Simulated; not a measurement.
Input and command of a calculation (plane waves; scalar-relativistic PAW potentials unless the input names others):

```yaml
crystal:
  lattice:
    - [3.9674, 0.0, 0.0]
    - [0.0, 3.9674, 0.0]
    - [0.0, 0.0, 3.9674]
  atoms:
    - { symbol: Ti, position: [0.5, 0.5, 0.5] }
    - { symbol: Pb, position: [0.0, 0.0, 0.0] }
    - { symbol: O, position: [0.0, 0.5, 0.5] }
    - { symbol: O, position: [0.5, 0.0, 0.5] }
    - { symbol: O, position: [0.5, 0.5, 0.0] }
basis:
  ecutwfc: "20 eV"
kpoints:
  mp_grid: { grid: [8, 8, 8] }
hamiltonian:
  xc: pbe
  dispersion: d3bj
scf:
  occupations: { method: gaussian, width: 0.02 }
  max_iter: 75
output:
  forces: true
  eigenvalues: true
  stress: true
relax:
  adjacent_minimum: "off"
  f_tol: 0.005
  max_steps: 80
  cell: { stress_tol: 0.05 }
```

```bash
dft run input.yaml --threads 4 --pin off --max-ram 10240MiB --backend cpu --events-out ev --progress --plain --runs-dir out
```

Will this input run?

The program refuses it, because of a cutoff far too low (basis.ecutwfc: 420 → "20 eV"). With the sound run's settings it is accepted.

Abridged log:
```
Error: inconsistent input (basis.ecutwfc, kpoints): the smallest per-k basis holds n_pw = 8 plane waves (k-point 31, counted from 0 among those solved) but the deck needs at least 23 band(s) per channel, and no run solves more bands than the smallest per-k basis has plane waves; raise basis.ecutwfc until the smallest per-k basis, which caps the automatic band count, holds at least 23 plane waves
```